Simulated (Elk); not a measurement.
The system is ZnS.

```xyz
2
Lattice="0.0000 2.7020 2.7020 2.7020 0.0000 2.7020 2.7020 2.7020 0.0000" Properties=species:S:1:pos:R:3 pbc="T T T"
Zn    4.0530    4.0530    4.0530
S     0.0000    0.0000    0.0000
```

Base run:

| Quantity | Value |
| --- | --- |
| Program | Elk 11.2.3 (patched build) |
| Functional | LDA |
| Potentials or basis | APW+lo |
| rgkmax | 8 |
| k mesh | 9 × 9 × 9 |
| Occupations | fermi-dirac, width 0.05 eV |
| Spin | no spin polarisation |

Its results: band gap on the k mesh 1.86 eV, direct.

Problem. The run is repeated on the same cell with these changes: functional from LDA to PBEsol. What comes out?

Solution. Band gap on the k mesh 1.97 eV, direct.

Not every run made on this cell is shown here.

Timing: of two timed runs behind this (inputs of 2 atoms), the shorter took 36 s of wall time and the longer 38 s, on 4 threads of Intel Xeon at 2.5 GHz (Skylake/Cascade Lake). The hosts were shared, so the times are rough.
